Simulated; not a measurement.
Crystal: CaMn2P2.

```xyz
5
Lattice="3.7946 0.0000 0.0000 -1.8973 3.2862 0.0000 0.0000 0.0000 6.7817" Properties=species:S:1:pos:R:3 pbc="T T T"
Mn    1.8973    1.0954    2.5998
Mn    0.0000    2.1908    4.1820
Ca    0.0000    0.0000    0.0000
P     0.0000    2.1908    1.9124
P     1.8973    1.0954    4.8693
```

The cell is a database's computed one.

Base run:

| Quantity | Value |
| --- | --- |
| Program | unnamed code |
| Functional | PBEsol |
| Potentials or basis | built-in PAW |
| Cutoff | 420 eV (not typed: the program's choice for these potentials) |
| k mesh | 6 × 6 × 3 |
| Occupations | fermi-dirac, width 0.05 eV |
| Spin | collinear spin, antiferromagnetic start |
| Starting moments | [5.5, -5.5, 0.0, 0.0, 0.0] μB |

Its results: band gap on the k mesh none (metal or under the smearing width); pressure -1.0 GPa; net moment 0.00 μB per cell; site moments Mn +2.29, -2.29; Ca +0.00; P -0.02, +0.02 μB; largest force 0.302 eV/Å.

Problem. The run is repeated on the same cell with these changes: spin from collinear spin, antiferromagnetic start to collinear spin, ferromagnetic start; moments at the start from [5.5, -5.5, 0.0, 0.0, 0.0] to [5.5, 5.5, 0.0, 0.0, 0.0]. What comes out?

Solution. Band gap on the k mesh none (metal or under the smearing width); pressure -5.1 GPa; net moment 3.74 μB per cell; site moments Mn +1.80; Ca -0.01; P -0.08 μB; largest force 0.321 eV/Å.

Caveats: the PAW data sets come from PBE, with cores solved anew for the run's functional, which leaves a small shift of forces and pressure.

Timing: of two timed runs behind this (PBEsol single point; inputs of 5 atoms), the shorter needed 6.3 s of wall time and the longer 11 s, on 2 threads of Arm Neoverse V1. Launch command: `dft run input.yaml --threads 2 --pin off --max-ram 5632MiB --backend cpu --events-out ev --progress --plain --runs-dir out`. The hosts were shared with other jobs. The program was a development build.
